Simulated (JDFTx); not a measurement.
The system is MgAl2C2.

```xyz
5
Lattice="3.3770 0.0000 0.0000 -1.6885 2.9246 0.0000 0.0000 0.0000 5.8170" Properties=species:S:1:pos:R:3 pbc="T T T"
Al    1.6885    0.9749    3.6222
Al    0.0000    1.9497    2.1948
Mg    0.0000    0.0000    0.0000
C     1.6885    0.9749    1.5438
C     0.0000    1.9497    4.2732
```

* Program: JDFTx 1.7.0 (patched build)
* Task: single point
* Functional: PBE
* Potentials or basis: PseudoDojo-SR-PBE-0.5-standard
* Cutoff: 1143 eV
* Density cutoff: 9143 eV
* k mesh: 9 × 9 × 5
* Occupations: fermi-dirac, width 0.05 eV
* Spin: no spin polarisation

On this cell: pressure 3.0 GPa; largest force 3.074 eV/Å; band gap on the k mesh 1.64 eV, indirect (least direct gap 2.58 eV).

The same run follows on a disturbed copy (atoms moved at random, drawn with an rms of 0.05 Å):

```xyz
5
Lattice="3.3770 0.0000 0.0000 -1.6885 2.9246 0.0000 0.0000 0.0000 5.8170" Properties=species:S:1:pos:R:3 pbc="T T T"
Al    1.6509    0.9017    3.6393
Al    0.0148    1.9026    2.1704
Mg    0.0441    0.0651    0.0315
C     1.6640    0.9846    1.5399
C    -0.0210    1.9217    4.2724
```

Problem. What changes?

Solution. The energy moves by -8.7 meV/atom; pressure 2.9 GPa; largest force 2.937 eV/Å; band gap on the k mesh 1.55 eV, indirect (least direct gap 2.59 eV).

Forces in eV/Å, atoms in the order of the input:
```
Al   0.469  0.756  2.799
Al  -0.679  0.480 -2.398
Mg  -0.159 -0.276 -0.275
C    0.422 -0.569  0.718
C   -0.054 -0.391 -0.843
```

Stress tensor (GPa, compression positive):
```
 3.56 -1.51  0.41
-1.51  3.88  1.19
 0.41  1.19  1.22
```

Caveats: the empty levels aren't tightly converged; an odd mesh through Γ misses points on the zone boundary, where band edges often lie; forces of over 1 eV/Å show positions far from the minimum, so gaps and moduli don't describe the material at rest (some runs).

Timing: of two timed runs behind this (PBE single point; inputs of 5 atoms), the shorter took 3.9 min of wall time and the longer 16 min, on one thread of Arm Neoverse V2. Launch command: `jdftx -c 1 -i MgAl2C2.in -o MgAl2C2.out`. The hosts were shared with other jobs.
